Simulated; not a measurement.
# Electrostatic potentials at the Li nuclei in Li8PbO6

Cell: an entry of the Crystallography Open Database (COD), its atoms then relaxed with PBE in this cell.

Space group R-3:H (No. 148); a = 5.5430, c = 15.6300 Å, γ = 120.00°.

```
site  Wyckoff  site symmetry       x       y       z
 Li1       6c             3.  0.0000  0.0000  0.3488
 Li3      18f              1  0.3165  0.3531  0.4545
  Pb       3a            -3.  0.0000  0.0000  0.0000
   O      18f              1  0.6806  0.6603  0.4177
```

One atom of each set is listed; the run and its k-mesh use a cell of 15 atoms with edges of 6.11, 6.11, 6.11 Å.

Method: Kohn–Sham DFT, PBE, plane waves and PAW, scalar-relativistic, 420 eV cutoff, Γ-centred 5×5×5 k-points, Fermi–Dirac smearing 0.02 eV.

The potential at a nucleus is that of all electrons and the other nuclei. A higher potential binds the core electrons more strongly, so differences between sites of one element are the initial-state part of core-level shifts.

**Question.** Rank the Li sites by the potential at the nucleus, lowest first, and give each against the lowest.
A. Li1: 6 O at 2.12–2.49 Å; also 6 Li at 2.49–2.73 Å
B. Li3: 4 O at 1.87–2.00 Å; also 1 O at 3.22 Å

**Answer.** B (0.00 V), A (0.97 V).

The run behind this (15 atoms in its input) took 31 s (wall time) on one thread of Intel Xeon Platinum 8488C (Sapphire Rapids). Launch command: `dft run input.yaml --threads 1 --pin off --max-ram 2560MiB --backend cpu --events-out ev --progress --plain --runs-dir out`. The host was shared, so the time is rough. The program was a development build.
